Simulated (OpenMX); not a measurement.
## ScTe under changes of volume

One of the cells (25.271 Å³/atom); the others are scaled copies at fixed shape and fractional positions:

```xyz
4
Lattice="4.1493 0.0000 0.0000 -2.0746 3.5934 0.0000 0.0000 0.0000 6.7796" Properties=species:S:1:pos:R:3 pbc="T T T"
Te    2.0746    1.1978    5.0847
Te    0.0000    2.3956    1.6949
Sc    0.0000    0.0000    3.3898
Sc    0.0000    0.0000    0.0000
```

| Property | Result |
| --- | --- |
| Program | OpenMX 3.8.5 |
| Functional | PBE |
| Potentials or basis | OpenMX 2013 PBE set, Te7.0-s3p2d2f1, Sc7.0-s3p2d2, fixed grid of 48 × 48 × 90 points |
| k mesh | 9 × 9 × 5 |
| Occupations | fermi-dirac, width 0.05 eV |
| Spin | no spin polarisation |

| volume (Å³/atom) | energy over the lowest point (meV/atom) | largest force (eV/Å) |
| --- | --- | --- |
| 23.289 | 73.00 | 0.015 |
| 23.785 | 47.87 | 0.015 |
| 24.280 | 28.63 | 0.014 |
| 25.271 | 5.64 | 0.014 |
| 25.767 | ? | ? |
| 26.262 | 0.00 | 0.013 |

What does the run at 25.767 Å³/atom give?

Energy over the lowest point 0.90 meV/atom; largest force 0.013 eV/Å.

Worked out: A Birch-Murnaghan fit of order 3 (a polynomial in V^(-2/3)) to the other rows has its minimum at 26.13 Å³/atom with B0 = V·E''(V) = 62 GPa and B' = 4.3 at fixed shape and positions, which overstates the stiffness. It gives 0.86 meV/atom at 25.767 Å³/atom, against the run's 0.90.

Energies are extrapolated to zero smearing.

Caveats: the basis has few d functions beyond the semicore shells, which can make volumes several per cent too large; the basis of atomic orbitals isn't converged, which shifts pressures, moduli and gaps.

Cost: 6 timed runs behind this (PBE single point; inputs of 4 atoms) took 3.8 to 4.2 min of wall time each (median 4.1 min), on one thread of Arm Neoverse V1. Launch command: `openmx ScTe.dat -nt 1 > ScTe.std`. The hosts were shared with other jobs, which can slow a run.
